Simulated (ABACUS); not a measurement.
# Ge (Fd-3m) in ABACUS: further runs, part 2 of 2

ABACUS 3.10.1.

### Step 3. Equation of state, PBE, 21.28 Å³/atom (volume scaled by 0.94)

INPUT reads:

```
INPUT_PARAMETERS
suffix              Ge
calculation         scf
basis_type          lcao
pseudo_dir          ./
orbital_dir         ./
symmetry            1
dft_functional      pbe
ecutwfc             100
pseudo_rcut         10
nspin               1
nbands              18
ks_solver           genelpa
smearing_method     fd
smearing_sigma      0.00367493
scf_thr             1e-07
scf_nmax            100
mixing_type         broyden
mixing_beta         0.7
cal_force           1
cal_stress          1
out_mul             1
```

STRU reads:

```
ATOMIC_SPECIES
Ge 72.6300 Ge.upf

NUMERICAL_ORBITAL
Ge_confined-atom_7au_2s2p2d.orb

LATTICE_CONSTANT
1.8897261246

LATTICE_VECTORS
0.0000000000 2.7711609388 2.7711609388
2.7711609388 0.0000000000 2.7711609388
2.7711609388 2.7711609388 0.0000000000

ATOMIC_POSITIONS
Direct

Ge
0.0
2
0.7500000000 0.7500000000 0.7500000000 1 1 1
0.5000000000 0.5000000000 0.5000000000 1 1 1
```

KPT reads:

```
K_POINTS
0
Gamma
8 8 8 0 0 0
```

Potentials or basis: PseudoDojo NC SR 0.4.1 PBE standard, DZP LCAO (the cutoffs set its grid).

The run is started by

```console
$ OMP_NUM_THREADS=1 mpirun -np 4 abacus > log
```

running log:

```text
ABACUS v3.10.1

               Atomic-orbital Based Ab-initio Computation at UStc

 ------------------------------------------------------------------------------------

 READING GENERAL INFORMATION
                           global_out_dir = OUT.Ge/
                           global_in_card = INPUT
                               pseudo_dir = ./
                              orbital_dir = ./
                                    DSIZE = 4
                                    GSIZE = 1

 READING UNITCELL INFORMATION
                                    ntype = 1
                  lattice constant (Bohr) = 1.88973
              lattice constant (Angstrom) = 1

 READING ATOM TYPE 1
[... 342 lines left out ...]
       3       -14.5095     0.00390625
       4       -14.4650     0.00390625
       5       -14.4650     0.00390625
       6       -14.2232     0.00390625
[... 98 lines left out ...]
       5       -14.4377      0.0234375
       6       -14.2612      0.0234375
[... 10 lines left out ...]
      17        14.3966    1.17371e-34
      18        14.3966    1.17371e-34

[... levels at 23 further k points ...]

 correction force for each atom along direction 1 is 2.48655e-14
 correction force for each atom along direction 2 is 5.68816e-15
 correction force for each atom along direction 3 is 1.48076e-14
------------------------------------------------------------------------------------------
 TOTAL-FORCE (eV/Angstrom)
------------------------------------------------------------------------------------------
                       Ge1         0.0000000000         0.0000000000         0.0000000000
                       Ge2         0.0000000000         0.0000000000         0.0000000000
------------------------------------------------------------------------------------------

----------------------------------------------------------------
 TOTAL-STRESS (KBAR)
----------------------------------------------------------------
       104.4658126891         0.0000000000        -0.0000000000
         0.0000000000       104.4658126891        -0.0000000000
        -0.0000000000        -0.0000000000       104.4658126891
----------------------------------------------------------------
 TOTAL-PRESSURE: 104.465813 KBAR

 --------------------------------------------
 !FINAL_ETOT_IS -4860.7554532194226340 eV
 --------------------------------------------
```

Hardware: 4 MPI ranks of Intel Xeon at 2.60GHz (Ice Lake), shared host.

What came out:

* Free energy: -4860.7555 eV
* Pressure: 10.4 GPa
* Band gap on the k mesh: 0.40 eV, indirect (least direct gap 0.76 eV)

Caveat: the atomic orbitals were generated for these runs and aren't a published set; the basis of atomic orbitals isn't converged, which shifts pressures, moduli and gaps.

### Step 4. Equation of state, PBE, 21.73 Å³/atom (volume scaled by 0.96)

INPUT is that of step 3.

Edit STRU of step 3 so:

```diff
@@ -10,5 +10,5 @@
 LATTICE_VECTORS
-0.0000000000 2.7711609388 2.7711609388
-2.7711609388 0.0000000000 2.7711609388
-2.7711609388 2.7711609388 0.0000000000
+0.0000000000 2.7906767997 2.7906767997
+2.7906767997 0.0000000000 2.7906767997
+2.7906767997 2.7906767997 0.0000000000
```

KPT is that of step 3.

The run is started by

```console
$ OMP_NUM_THREADS=1 mpirun -np 4 abacus > log
```

The run converged. Its results:

| Quantity | Value |
| --- | --- |
| Free energy | -4860.8081 eV |
| Pressure | 8.3 GPa |
| Band gap on the k mesh | 0.33 eV, indirect (least direct gap 0.55 eV) |

Caveat: the atomic orbitals were generated for these runs and aren't a published set; the basis of atomic orbitals isn't converged, which shifts pressures, moduli and gaps.

### Step 5. Equation of state, PBE, 22.19 Å³/atom (volume scaled by 0.98)

INPUT is that of step 4.

Edit STRU of step 4 so:

```diff
@@ -10,5 +10,5 @@
 LATTICE_VECTORS
-0.0000000000 2.7906767997 2.7906767997
-2.7906767997 0.0000000000 2.7906767997
-2.7906767997 2.7906767997 0.0000000000
+0.0000000000 2.8099234548 2.8099234548
+2.8099234548 0.0000000000 2.8099234548
+2.8099234548 2.8099234548 0.0000000000
```

KPT is that of step 4.

The run is started by

```console
$ OMP_NUM_THREADS=1 mpirun -np 4 abacus > log
```

Hardware: 4 MPI ranks of Intel Xeon at 2.60GHz (Ice Lake), shared host.

The run converged. Its results:

| Property | Result |
| --- | --- |
| Free energy | -4860.8494 eV |
| Pressure | 6.3 GPa |
| Band gap on the k mesh | 0.27 eV, indirect (least direct gap 0.35 eV) |

Caveat: the atomic orbitals were generated for these runs and aren't a published set; the basis of atomic orbitals isn't converged, which shifts pressures, moduli and gaps.

### Step 6. Equation of state, PBE, 22.64 Å³/atom

INPUT is that of step 5.

Edit STRU of step 5 so:

```diff
@@ -10,5 +10,5 @@
 LATTICE_VECTORS
-0.0000000000 2.8099234548 2.8099234548
-2.8099234548 0.0000000000 2.8099234548
-2.8099234548 2.8099234548 0.0000000000
+0.0000000000 2.8289100000 2.8289100000
+2.8289100000 0.0000000000 2.8289100000
+2.8289100000 2.8289100000 0.0000000000
```

KPT is that of step 5.

Potentials or basis: PseudoDojo NC SR 0.4.1 PBE standard, DZP LCAO (the cutoffs set its grid).

The run is started by

```console
$ OMP_NUM_THREADS=1 mpirun -np 4 abacus > log
```

It converged, with:

```yaml
Free_energy: -4860.8801 eV
Pressure: 4.6 GPa
Band_gap_on_the_k_mesh: 0.16 eV, direct
```

Caveat: the atomic orbitals were generated for these runs and aren't a published set; the basis of atomic orbitals isn't converged, which shifts pressures, moduli and gaps.

### Step 7. Equation of state, PBE, 23.09 Å³/atom (volume scaled by 1.02)

INPUT is that of step 6.

Edit STRU of step 6 so:

```diff
@@ -10,5 +10,5 @@
 LATTICE_VECTORS
-0.0000000000 2.8289100000 2.8289100000
-2.8289100000 0.0000000000 2.8289100000
-2.8289100000 2.8289100000 0.0000000000
+0.0000000000 2.8476450493 2.8476450493
+2.8476450493 0.0000000000 2.8476450493
+2.8476450493 2.8476450493 0.0000000000
```

KPT is that of step 6.

The run is started by

```console
$ OMP_NUM_THREADS=1 mpirun -np 4 abacus > log
```

It converged, with:

* Free energy: -4860.9019 eV
* Pressure: 3.1 GPa
* Band gap on the k mesh: none (metal or under the smearing width)

Caveat: the atomic orbitals were generated for these runs and aren't a published set; the basis of atomic orbitals isn't converged, which shifts pressures, moduli and gaps.

### Step 8. Equation of state, PBE, 23.54 Å³/atom (volume scaled by 1.04)

INPUT is that of step 7.

Edit STRU of step 7 so:

```diff
@@ -10,5 +10,5 @@
 LATTICE_VECTORS
-0.0000000000 2.8476450493 2.8476450493
-2.8476450493 0.0000000000 2.8476450493
-2.8476450493 2.8476450493 0.0000000000
+0.0000000000 2.8661367691 2.8661367691
+2.8661367691 0.0000000000 2.8661367691
+2.8661367691 2.8661367691 0.0000000000
```

KPT is that of step 7.

The run is started by

```console
$ OMP_NUM_THREADS=1 mpirun -np 4 abacus > log
```

Results (log left out):

| Item | Value |
| --- | --- |
| Free energy | -4860.9155 eV |
| Pressure | 1.7 GPa |
| Band gap on the k mesh | none (metal or under the smearing width) |

Caveat: the atomic orbitals were generated for these runs and aren't a published set; the basis of atomic orbitals isn't converged, which shifts pressures, moduli and gaps.

### Step 9. Equation of state, PBE, 24.00 Å³/atom (volume scaled by 1.06)

INPUT is that of step 8.

Edit STRU of step 8 so:

```diff
@@ -10,5 +10,5 @@
 LATTICE_VECTORS
-0.0000000000 2.8661367691 2.8661367691
-2.8661367691 0.0000000000 2.8661367691
-2.8661367691 2.8661367691 0.0000000000
+0.0000000000 2.8843929095 2.8843929095
+2.8843929095 0.0000000000 2.8843929095
+2.8843929095 2.8843929095 0.0000000000
```

KPT is that of step 8.

Potentials or basis: PseudoDojo NC SR 0.4.1 PBE standard, DZP LCAO (the cutoffs set its grid).

The run is started by

```console
$ OMP_NUM_THREADS=1 mpirun -np 4 abacus > log
```

Results (log left out):

```
Free energy            : -4860.9218 eV
Pressure               : 0.5 GPa
Band gap on the k mesh : none (metal or under the smearing width)
```

Caveat: the atomic orbitals were generated for these runs and aren't a published set; the basis of atomic orbitals isn't converged, which shifts pressures, moduli and gaps.

### Step 10. Equation of state, PBE

Potentials or basis: PseudoDojo NC SR 0.4.1 PBE standard, DZP LCAO (the cutoffs set its grid).

This step only gathers the single runs of the series.

Results:

* Equilibrium volume: 24.21 Å³/atom (rough: see the caveat)
* Bulk modulus: 58 GPa (rough)

Energy against volume, from the lowest point:
```
volume (Å³/atom)  energy (meV/atom)
          21.281              83.18
          21.733              56.84
          22.186              36.21
          22.639              20.86
          23.092               9.96
          23.545               3.15
          23.997               0.00
```

Caveat: the atomic orbitals were generated for these runs and aren't a published set; the minimum lies near or beyond the end of the volumes run; the basis of atomic orbitals isn't converged, which shifts pressures, moduli and gaps.
